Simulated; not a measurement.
LaAl₂Ge₂

**The experiment.** The Crystallography Open Database holds a cell as deposited of trigonal LaAl2Ge2 (space group P-3m1), temperature not stated (2002): a, c = 4.297, 7.013 Å, 22.43 Å³/atom.

Level of theory: DFT, PBE, scalar-relativistic, no spin polarisation; plane waves to 420 eV with PAW datasets, 8×8×4 k-mesh, Gaussian smearing of 0.05 eV; PAW files: the program's generated set soft_2.

```cif
data_structure
_symmetry_space_group_name_H-M 'P 1'
_symmetry_Int_Tables_number 1
_cell_length_a 4.3224
_cell_length_b 4.3224
_cell_length_c 7.0415
_cell_angle_alpha 90.000
_cell_angle_beta 90.000
_cell_angle_gamma 120.000
_cell_volume 113.93
loop_
_atom_site_label
_atom_site_type_symbol
_atom_site_fract_x
_atom_site_fract_y
_atom_site_fract_z
_atom_site_occupancy
La1 La 0.00000 0.00000 0.00000 1
Al1 Al 0.33333 0.66667 0.63820 1
Al2 Al 0.66667 0.33333 0.36180 1
Ge1 Ge 0.33333 0.66667 0.27007 1
Ge2 Ge 0.66667 0.33333 0.72993 1
```

The chain of runs began from a cell as deposited in COD, expanded in volume.

The cell above was scaled in volume, and shape and atoms were relaxed at each volume within its symmetry. Energies are counted from the cell above.

Cell and atoms are those of this level's equilibrium.

```
V (Å³/atom)  ΔE (meV/atom)  P from the stress (GPa)
     21.533          15.97                     4.32
     21.875           8.21                     3.00
     22.331           1.97                     1.42
     22.787           0.00                    -0.01
     23.242           1.90                    -1.29
     23.698           7.26                    -2.44
     24.382          20.99                    -3.90
     25.065          39.99                    -5.07
```

Do the energies and the pressures agree? Compare −ΔE/ΔV between neighbouring points (1 meV/Å³ = 0.1602 GPa) with the mean of their pressures.

```json
{"interval (Å³/atom)": "21.53 to 21.88", "−ΔE/ΔV (GPa)": "3.6", "mean P (GPa)": "3.7"}
{"interval (Å³/atom)": "21.88 to 22.33", "−ΔE/ΔV (GPa)": "2.2", "mean P (GPa)": "2.2"}
{"interval (Å³/atom)": "22.33 to 22.79", "−ΔE/ΔV (GPa)": "0.7", "mean P (GPa)": "0.7"}
{"interval (Å³/atom)": "22.79 to 23.24", "−ΔE/ΔV (GPa)": "-0.7", "mean P (GPa)": "-0.7"}
{"interval (Å³/atom)": "23.24 to 23.70", "−ΔE/ΔV (GPa)": "-1.9", "mean P (GPa)": "-1.9"}
{"interval (Å³/atom)": "23.70 to 24.38", "−ΔE/ΔV (GPa)": "-3.2", "mean P (GPa)": "-3.2"}
{"interval (Å³/atom)": "24.38 to 25.07", "−ΔE/ΔV (GPa)": "-4.5", "mean P (GPa)": "-4.5"}
```
They differ by 0.05 GPa at most.

What do the two routes give for V0, B0 and B0′?

A third-order Birch–Murnaghan fit of the energies: V0 = 22.77 Å³/atom, B0 = 68 GPa, B0′ = 5.1. A polynomial of P in ln V, with B = −dP/d ln V at P = 0: V0 = 22.78 Å³/atom, B0 = 68 GPa, B0′ = 4.5. B0′ isn't converged to its last digit.

B0·V0 = 67.6 GPa × 22.77 Å³ = 9.61 eV/atom sets the scale: near the minimum ΔE ≈ ½ B0 V0 x², with x = V/V0 − 1, and a pressure of 0.7 GPa squeezes the volume by about 1 %. At the ends of the curve: x = −5.4 % predicts 14.3 meV/atom and the run gives 16.0; x = +10.1 % predicts 48.6 meV/atom and the run gives 40.0. Compression costs more and expansion less than the parabola says, since the crystal stiffens as it shrinks; B0′ measures that.

**Against experiment.** PBE gives 4.322, 7.041 Å and 22.79 Å³/atom, +1.6 % in volume (+0.5 % in length) from the database's cell. PBE usually overestimates volumes by a few per cent. The static lattice also lacks zero-point motion and thermal expansion, roughly 0.8 to 2.0 % in volume at 300 K (room temperature assumed) by Grüneisen's rule, γ·3k_BT/(B0·V0) with γ of 1 to 2.5, so its own overestimate is larger than the figure.

For elements this heavy, spin–orbit coupling would shift levels and gaps; it isn't included here. The cell is a metal with an odd number of electrons, and spin polarisation wasn't tried.

Wall time of the runs with 5 atoms in the input, where recorded: PBE fixed-volume relaxation (7 runs), 30 to 44 s each; PBE single point, 72 s. They ran on 4 threads of Intel Xeon at 2.5 GHz (Skylake/Cascade Lake). Launch command: `dft run input.yaml --threads 4 --pin off --max-ram 8192MiB --backend cpu --events-out ev --progress --plain --runs-dir out`. This isn't a like-for-like benchmark. The hosts were shared with other jobs. The program was a development build.
